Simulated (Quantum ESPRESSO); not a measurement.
A calculation with Quantum ESPRESSO 7.5 of ZrGeS (native input, structure typed inline):

Contents of pw.in:

```
&CONTROL
  calculation = 'scf'
  prefix = 'pwscf'
  outdir = './tmp'
  pseudo_dir = './pseudo'
  tprnfor = .true.
  tstress = .true.
  disk_io = 'low'
/
&SYSTEM
  ibrav = 0
  nat = 6
  ntyp = 3
  ecutwfc = 55
  ecutrho = 440
  nbnd = 43
  occupations = 'smearing'
  smearing = 'fd'
  degauss = 0.00367493
/
&ELECTRONS
  conv_thr = 1.2d-09
  electron_maxstep = 120
  mixing_beta = 0.5
/
ATOMIC_SPECIES
Zr    91.2240 Zr_pbe_v1.uspp.F.UPF
Ge    72.6300 ge_pbe_v1.4.uspp.F.UPF
S     32.0600 s_pbe_v1.4.uspp.F.UPF
CELL_PARAMETERS angstrom
   3.6260000000    0.0000000000    0.0000000000
   0.0000000000    3.6260000000    0.0000000000
   0.0000000000    0.0000000000    8.0190000000
ATOMIC_POSITIONS crystal
Zr     0.5000000000    0.0000000000    0.7240000000
Zr     0.0000000000    0.5000000000    0.2760000000
Ge     0.5000000000    0.5000000000    0.0000000000
Ge     0.0000000000    0.0000000000    0.0000000000
S      0.5000000000    0.0000000000    0.3780000000
S      0.0000000000    0.5000000000    0.6220000000
K_POINTS automatic
7 7 4 0 0 0
```

The input pp_density.in:

```
&INPUTPP
  prefix = 'pwscf'
  outdir = './tmp'
  filplot = 'density.dat'
  plot_num = 0
/
&PLOT
  nfile = 1
  filepp(1) = 'density.dat'
  iflag = 3
  output_format = 6
  fileout = 'density.cube'
/
```

Contents of pp_potential.in:

```
&INPUTPP
  prefix = 'pwscf'
  outdir = './tmp'
  filplot = 'potential.dat'
  plot_num = 11
/
&PLOT
  nfile = 1
  filepp(1) = 'potential.dat'
  iflag = 3
  output_format = 6
  fileout = 'potential.cube'
/
```

Potentials or basis: SSSP 1.3 efficiency PBE.

Launch:

```sh
$ OMP_NUM_THREADS=1 pw.x -in pw.in > pw.out
$ OMP_NUM_THREADS=1 pp.x -in pp_density.in > pp_density.out
$ OMP_NUM_THREADS=1 pp.x -in pp_potential.in > pp_potential.out
```

Write the same calculation in another form: ASE script, structure from a P1 CIF.

As run:

Contents of run.py:

```python
import numpy as np
from ase.calculators.espresso import Espresso, EspressoProfile
from ase.io import read

atoms = read('ZrGeS.cif')

input_data = {
    'control': {'calculation': 'scf', 'prefix': 'pwscf', 'outdir': './tmp', 'tprnfor': True, 'tstress': True, 'disk_io': 'nowf'},
    'system': {'ecutwfc': 55.0, 'ecutrho': 440.0, 'nbnd': 43, 'occupations': 'smearing', 'smearing': 'fd', 'degauss': 0.00367493},
    'electrons': {'conv_thr': 1.2e-09, 'electron_maxstep': 120, 'mixing_beta': 0.5},
}
pseudopotentials = {'Ge': 'ge_pbe_v1.4.uspp.F.UPF', 'S': 's_pbe_v1.4.uspp.F.UPF', 'Zr': 'Zr_pbe_v1.uspp.F.UPF'}
profile = EspressoProfile(command='pw.x', pseudo_dir='pseudo')
dft = Espresso(profile=profile, input_data=input_data, pseudopotentials=pseudopotentials, kpts=(7, 7, 4), koffset=(0, 0, 0))
atoms.calc = dft

print(f'energy {atoms.get_potential_energy():.8f} eV')
print('forces (eV/A)')
print(np.round(atoms.get_forces(), 6))
print('stress (eV/A^3, Voigt)')
print(np.round(atoms.get_stress(), 8))
print(f'Fermi level {dft.get_fermi_level():.4f} eV')
```

The input ZrGeS.cif:

```cif
data_ZrGeS
_cell_length_a 3.62600000
_cell_length_b 3.62600000
_cell_length_c 8.01900000
_cell_angle_alpha 90.00000000
_cell_angle_beta 90.00000000
_cell_angle_gamma 90.00000000
_space_group_name_H-M_alt 'P1'
_space_group_name_Hall 'P 1'
_space_group_IT_number 1
loop_
_space_group_symop_operation_xyz
'x,y,z'
loop_
_atom_site_label
_atom_site_type_symbol
_atom_site_symmetry_multiplicity
_atom_site_Wyckoff_symbol
_atom_site_fract_x
_atom_site_fract_y
_atom_site_fract_z
_atom_site_occupancy
Zr1 Zr 1 a 0.5000000000 0.0000000000 0.7240000000 1
Zr2 Zr 1 a 0.0000000000 0.5000000000 0.2760000000 1
Ge1 Ge 1 a 0.5000000000 0.5000000000 0.0000000000 1
Ge2 Ge 1 a 0.0000000000 0.0000000000 0.0000000000 1
S1 S 1 a 0.5000000000 0.0000000000 0.3780000000 1
S2 S 1 a 0.0000000000 0.5000000000 0.6220000000 1
```

Potentials or basis: SSSP 1.3 efficiency PBE.

Launch:

```bash
$ OMP_NUM_THREADS=1 python run.py
```

Both were run:

|  | native input, structure typed inline | ASE script, structure from a P1 CIF |
| --- | --- | --- |
| Pressure | 2.7 GPa | 2.7 GPa |
| Largest force | 0.115 eV/Å | 0.115 eV/Å |
| Band gap on the k mesh | none (metal or under the smearing width) | none (metal or under the smearing width) |

Keys that steer only the numerical path or the files written may differ.

Cost: two timed runs behind this (PBE single point; inputs of 6 atoms) took 2.2 min of wall time each, on one thread of Arm Neoverse V2. The hosts were shared with other jobs, which can slow a run.
